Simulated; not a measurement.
A plane-wave DFT run (scalar-relativistic PAW potentials unless the input names others): input and command.

```yaml
crystal:
  lattice:
    - [1.9197, -1.9197, 0.0]
    - [1.9197, 0.0, -1.9197]
    - [7.99875, 7.6788, 7.35885]
  atoms:
    - { symbol: Ir, position: [0.6666666667, 0.6527805556, 0.0833166667] }
    - { symbol: Ir, position: [0.0, -0.152775, 0.91665] }
    - { symbol: Ir, position: [0.3333333333, 0.2916694444, 0.2499833333] }
    - { symbol: Ir, position: [0.6666666667, 0.5694472222, 0.5833166667] }
    - { symbol: Ir, position: [0.0, -0.0694416667, 0.41665] }
    - { symbol: Ir, position: [0.3333333333, 0.2083361111, 0.7499833333] }
basis:
  ecutwfc: 420
kpoints:
  mp_grid: { grid: [20, 20, 4] }
hamiltonian:
  xc: pbe96
scf:
  occupations: { method: gaussian, width: 0.15 }
  max_iter: 75
output:
  forces: true
  eigenvalues: true
  stress: true
```

```bash
dft run input.yaml --threads 2 --pin off --max-ram 5120MiB --backend cpu --events-out ev --progress --plain --runs-dir out
```

**Question.** Will this input run?

**Answer.** The program refuses it, because of an unknown functional (hamiltonian.xc: "pbesol" → "pbe96"). With the sound run's settings it is accepted.

Abridged log:
```
Error: YAML parse error: error: line 18 column 7: hamiltonian.xc: unknown variant `pbe96`, expected one of `lda`, `lda-pw`, `pw92`, `pbe`, `pbesol`, `rpbe`, `revpbe`, `blyp`, `pbe0`, `revpbe0`, `b3lyp`, `b3lyp5`, `hse06`, `wpbeh`, `hiss`, `lc_wpbe`, `cam_b3lyp`, `hf`, `r2scan`, `r2scanh`, `r2scan0`, `r2scan50`
  --> <input>:18:7
   |
16 |   mp_grid: { grid: [20, 20, 4] }
17 | hamiltonian:
18 |   xc: pbe96
   |       ^ hamiltonian.xc: unknown variant `pbe96`, expected one of `lda`, `lda-pw`, `pw92`, `pbe`, `pbesol`, `rpbe`, `revpbe`, `blyp`, `pbe0`, `revpbe0`, `b3lyp`, `b3lyp5`, `hse06`, `wpbeh`, `hiss`, `lc_wpbe`, `cam_b3lyp`, `hf`, `r2scan`, `r2scanh`, `r2scan0`, `r2scan50`
19 | scf:
20 |   occupations: { method: gaussian, width: 0.15 }
   |
```